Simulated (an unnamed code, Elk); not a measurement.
Where the states of BiTe lie

```cif
data_structure
_symmetry_space_group_name_H-M 'P 1'
_symmetry_Int_Tables_number 1
_cell_length_a 4.5750
_cell_length_b 4.5750
_cell_length_c 4.5750
_cell_angle_alpha 60.000
_cell_angle_beta 60.000
_cell_angle_gamma 60.000
_cell_volume 67.71
loop_
_atom_site_label
_atom_site_type_symbol
_atom_site_fract_x
_atom_site_fract_y
_atom_site_fract_z
_atom_site_occupancy
Bi1 Bi 0.00000 0.00000 0.00000 1
Te1 Te 0.50000 0.50000 0.50000 1
```

The runs use the primitive cell with vectors (0.000, 3.235, 3.235), (3.235, 0.000, 3.235), (3.235, 3.235, 0.000) Å, to which the k mesh refers.

The cell is COD entry 9008604, as deposited and not checked against the literature; nothing was relaxed.

No spin–orbit coupling, which matters for the heavy atoms here.

All numbers below come from DFT, PBE, all-electron APW+lo, Dirac cores, scalar-relativistic bands (Elk 11.2.3 with local patches).

Numerical set-up: a Γ-centred 9×9×9 k mesh, Fermi–Dirac smearing of 0.0816 eV, R·Kmax = 8 on the mean sphere radius, lmax = 10, no spin polarisation; the unnamed code's LAPW agrees with Elk's plain run of this crystal in finding no gap (where the two part, Elk's levels and gaps are left out).

States per eV and cell, averaged over 0.6 eV, from -12.5 to 6.4 eV, with energies (bin centres) from the Fermi level; empty bins are left out. The partial columns, the largest 3 alone, are parts inside the muffin-tin spheres by angular momentum, or the part between the spheres (interstitial), summed over atoms of an element.

```tsv
E (eV)	total	interstitial	Te p	Bi p
-12.3	0.90	0.24	0.01	0.01
-11.7	1.56	0.38	0.01	0.02
-11.1	0.86	0.19	0.01	0.01
-10.5	1.43	0.28	0.03	0.01
-10.0	0.88	0.15	0.01	0.01
-9.4	0.40	0.06	0.01	0.00
-8.8	0.18	0.02	0.00	0.00
-8.2	0.03	0.00	0.00	0.00
-5.9	0.01	0.01	0.00	0.00
-5.3	0.37	0.19	0.10	0.07
-4.8	0.89	0.45	0.25	0.17
-4.2	1.46	0.70	0.45	0.28
-3.6	1.90	0.86	0.63	0.35
-3.0	2.00	0.86	0.73	0.33
-2.4	2.13	0.87	0.88	0.26
-1.9	1.60	0.63	0.70	0.13
-1.3	0.02	0.01	0.01	0.00
-0.7	0.09	0.04	0.01	0.03
-0.1	1.58	0.63	0.15	0.65
0.5	1.55	0.59	0.21	0.62
1.0	1.31	0.48	0.25	0.47
1.6	1.33	0.49	0.30	0.45
2.2	1.61	0.60	0.39	0.51
2.8	1.49	0.57	0.39	0.42
3.3	1.31	0.54	0.32	0.35
3.9	1.08	0.58	0.17	0.21
4.5	1.21	0.73	0.14	0.18
5.1	0.96	0.68	0.04	0.08
5.7	0.70	0.51	0.02	0.04
6.2	0.92	0.66	0.02	0.06
```

Which of the resolved shells contributes most within 0.3 eV of the Fermi level?

Bi p, with 42 % of all states there; Te p follows with 10 %.

Wall-clock times with 2 atoms in the input: unnamed code, 11 s, on one thread (processor not recorded). The unnamed code was a development build.
